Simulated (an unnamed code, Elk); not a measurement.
## Density of states of InHg

```
In Hg
1.0
     1.82579    1.05412    4.44260
    -1.82579    1.05412    4.44260
     0.00000   -2.10824    4.44260
In Hg
1 1
Cartesian
  0.0000 0.0000 6.6639
  0.0000 0.0000 0.0000
```

The conventional cell has a = 3.652 Å, b = 3.652 Å, c = 13.328 Å, α = 90.00°, β = 90.00°, γ = 120.00°. In (atom 1) has 6 Hg at 3.06 Å as nearest neighbours. Hg (atom 2) has 6 In at 3.06 Å as nearest neighbours.

Structure from Materials Project entry mp-20132 (possibly hypothetical), not relaxed further.

Spin–orbit coupling is left out, though it moves levels of the heavy atoms by tenths of an eV or more.

Method: DFT, PBE, all-electron APW+lo, Dirac cores, scalar-relativistic bands in Elk 11.2.3 with local patches.

Sampling and basis: a Γ-centred 11×11×11 k mesh, Fermi–Dirac smearing of 0.0544 eV, R·Kmax = 8 on the mean sphere radius, lmax = 10, no spin polarisation; the unnamed code's LAPW agrees with Elk's plain run of this crystal in finding no gap (where the two part, Elk's levels and gaps are left out).

States per eV and cell, averaged over 0.4 eV, from -5.9 to 3.9 eV, with energies (bin centres) from the Fermi level; empty bins are left out. The partial columns, the largest 3 alone, are parts inside the muffin-tin spheres by angular momentum, or the part between the spheres (interstitial), summed over atoms of an element.

| E (eV) | total | interstitial | In p | Hg s |
| --- | --- | --- | --- | --- |
| -5.8 | 0.59 | 0.17 | 0.02 | 0.10 |
| -5.4 | 0.63 | 0.20 | 0.02 | 0.12 |
| -5.0 | 0.69 | 0.23 | 0.03 | 0.13 |
| -4.7 | 0.69 | 0.24 | 0.03 | 0.15 |
| -4.3 | 0.72 | 0.24 | 0.04 | 0.18 |
| -3.9 | 0.70 | 0.23 | 0.04 | 0.19 |
| -3.5 | 0.68 | 0.23 | 0.04 | 0.17 |
| -3.1 | 0.70 | 0.24 | 0.04 | 0.16 |
| -2.7 | 0.75 | 0.27 | 0.06 | 0.16 |
| -2.3 | 0.61 | 0.23 | 0.05 | 0.13 |
| -2.0 | 0.58 | 0.22 | 0.06 | 0.11 |
| -1.6 | 0.67 | 0.28 | 0.08 | 0.09 |
| -1.2 | 0.71 | 0.31 | 0.10 | 0.08 |
| -0.8 | 0.68 | 0.31 | 0.10 | 0.07 |
| -0.4 | 0.74 | 0.34 | 0.12 | 0.06 |
| 0.0 | 0.83 | 0.39 | 0.14 | 0.05 |
| 0.4 | 0.85 | 0.39 | 0.15 | 0.06 |
| 0.7 | 0.96 | 0.43 | 0.16 | 0.08 |
| 1.1 | 0.91 | 0.40 | 0.16 | 0.07 |
| 1.5 | 0.76 | 0.34 | 0.13 | 0.06 |
| 1.9 | 0.75 | 0.34 | 0.13 | 0.06 |
| 2.3 | 0.98 | 0.45 | 0.19 | 0.07 |
| 2.7 | 1.18 | 0.55 | 0.24 | 0.08 |
| 3.1 | 1.12 | 0.53 | 0.23 | 0.07 |
| 3.4 | 1.08 | 0.50 | 0.23 | 0.06 |
| 3.8 | 1.08 | 0.50 | 0.23 | 0.06 |

Wall-clock with 2 atoms in the input: unnamed code, 63 s, on one thread (processor not recorded). Time covers all that its run computed. The unnamed code was a development build.
